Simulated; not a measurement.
Wanted: the native input for a run.

* Task: relaxation of cell and atoms
* Functional: PBE
* Dispersion: D4
* Potentials or basis: built-in PAW
* Cutoff: 420 eV (not typed: the program's choice for these potentials)
* k mesh: 7 × 7 × 5
* Occupations: fermi-dirac, width 0.05 eV
* Spin: no spin polarisation

The system is CdS.

```
Cd S
1.0
     4.26117    0.00000    0.00000
    -2.13058    3.69028    0.00000
     0.00000    0.00000    5.80417
Cd S
1 1
Direct
  0.00000 0.00000 0.44269
  0.66667 0.33333 0.43431
```

Measurements of this composition are mostly on another form, of space group No. 186.

One way to write it, as run:

input.yaml

```yaml
crystal:
  lattice:
    - [4.2611695877, 0.0, 0.0]
    - [-2.1305847939, 3.6902811128, 0.0]
    - [0.0, 0.0, 5.80417294]
  atoms:
    - { symbol: Cd, position: [0.0, 0.0, 0.44269192] }
    - { symbol: S, position: [0.6666666667, 0.3333333333, 0.43430808] }
hamiltonian:
  xc: pbe
  pseudopotentials: { kind: paw }
  dispersion: d4
kpoints:
  mp_grid: { grid: [7, 7, 5] }
scf:
  occupations: { method: fermi_dirac, width: 0.05 }
output:
  forces: true
  stress: true
  eigenvalues: true
  write_density: true
  write_potential: true
  elf: true
  volumetric_format: npy
relax:
  f_tol: 0.01
  max_steps: 40
  cell: { stress_tol: 0.05 }
```

Potentials or basis: built-in PAW.

The run is started by

```bash
$ dft run input.yaml --threads 2 --pin off --max-ram 5632MiB --backend cpu --events-out ev --progress --plain --runs-dir out
```

It gave:

```json
{"Relaxed volume": "28.10 Å³/atom", "Relaxed cell": "a = 4.106 Å, b = 4.106 Å, c = 3.850 Å, α = 90.00°, β = 90.00°, γ = 120.00°", "Space group after relaxing (to 0.05 Å)": "P3m1 (No. 156)", "Energy gained by relaxing": "61.2 meV/atom", "Ionic steps": "15", "Pressure after relaxing": "0.0 GPa", "Largest force after relaxing": "0.003 eV/Å", "Band gap on the k mesh": "0.93 eV, indirect (least direct gap 1.24 eV)"}
```

Caveat: the volume moved by over 15 %; odd divisions of the mesh miss points on the zone boundary, where band edges often lie, so the gap on the mesh can be too wide; the plane-wave basis is chosen anew once the cell has moved, so the energies of steps on either side of that aren't comparable.

Run time: 43 s on 2 threads of Arm Neoverse V2 (shared host), peak memory 0.39 GiB.
